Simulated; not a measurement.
Input of a run:

input.yaml

```yaml
crystal:
  lattice:
    - [3.8288137933, 0.0, 0.0]
    - [0.0, 3.8288137933, 0.0]
    - [0.0, 0.0, 3.8288137933]
  atoms:
    - { symbol: Sr, position: [0.0, 0.0, 0.0] }
    - { symbol: Fe, position: [0.5, 0.5, 0.5], spin: 3.0 }
    - { symbol: O, position: [0.5, 0.5, 0.0] }
    - { symbol: O, position: [0.5, 0.0, 0.5] }
    - { symbol: O, position: [0.0, 0.5, 0.5] }
hamiltonian:
  xc: pbe
  pseudopotentials: { kind: paw }
magnetization:
  spin_polarized: true
kpoints:
  mp_grid: { grid: [5, 5, 5] }
  band_path:
    path:
      - [[0.0, 0.0, 0.0], [0.0, 0.5, 0.0], [0.5, 0.5, 0.0], [0.0, 0.0, 0.0], [0.5, 0.5, 0.5], [0.0, 0.5, 0.0]]
      - [[0.5, 0.5, 0.0], [0.5, 0.5, 0.5]]
    npoints: 14
scf:
  occupations: { method: fermi_dirac, width: 0.05 }
  n_extra_bands: 12
output:
  forces: true
  stress: true
  eigenvalues: true
  fatbands: false
```

Potentials or basis: built-in PAW.

The run is started by

```sh
$ dft run input.yaml --threads 2 --pin off --max-ram 5632MiB --backend cpu --events-out ev --progress --plain --runs-dir out
```

Task: Predict the band gap on the k mesh.

Result: None (metal or under the smearing width).

Task: Estimate the absolute moment.

Result: 3.25 μB per cell.

Levels at the corners of the path, in eV from the Fermi level:
Spin up:
```
point  band 21  band 22  band 23  band 24  band 25  band 26  band 27  band 28
    Γ    -2.15    -2.15    -1.44    -1.44    -1.44     4.89     4.89     5.94
    X    -1.96    -1.96    -1.05    -1.05     0.50     6.82     7.08     7.75
    M    -1.32    -1.32    -1.12    -0.98     2.68     7.59     7.80     9.19
    Γ    -2.15    -2.15    -1.44    -1.44    -1.44     4.89     4.89     5.94
    R    -1.03    -1.03    -1.03     2.69     2.69     6.52     6.52     6.52
    X    -1.96    -1.96    -1.05    -1.05     0.50     6.82     7.08     7.75
    M    -1.32    -1.32    -1.12    -0.98     2.68     7.59     7.80     9.19
    R    -1.03    -1.03    -1.03     2.69     2.69     6.52     6.52     6.52
```
Spin down:
```
point  band 17  band 18  band 19  band 20  band 21  band 22  band 23  band 24
    Γ    -1.89    -1.25    -1.25    -1.25    -0.87    -0.87    -0.87     0.27
    X    -3.27    -2.74    -1.77    -1.77    -0.81     0.28     0.85     0.85
    M    -3.81    -2.29    -2.29    -0.77     0.76     0.76     0.90     1.13
    Γ    -1.89    -1.25    -1.25    -1.25    -0.87    -0.87    -0.87     0.27
    R    -4.58    -0.67    -0.67    -0.67     1.14     1.14     1.14     4.17
    X    -3.27    -2.74    -1.77    -1.77    -0.81     0.28     0.85     0.85
    M    -3.81    -2.29    -2.29    -0.77     0.76     0.76     0.90     1.13
    R    -4.58    -0.67    -0.67    -0.67     1.14     1.14     1.14     4.17
```

Caveat: a cell with one magnetic atom can't hold antiferromagnetic order, which such compounds often take; semilocal functionals often make such compounds metallic where correlation or magnetic order opens a gap, which also shifts bond lengths. With open d or f shells a metallic result of PBE can be an artefact of self-interaction; +U or a hybrid may open a gap.

Run time: the PBE band structure behind this (5 atoms in its input) needed 5.9 s of wall time on 2 threads of Arm Neoverse V1, with a peak memory of 0.4 GiB. The host was shared, and the program was a development build.
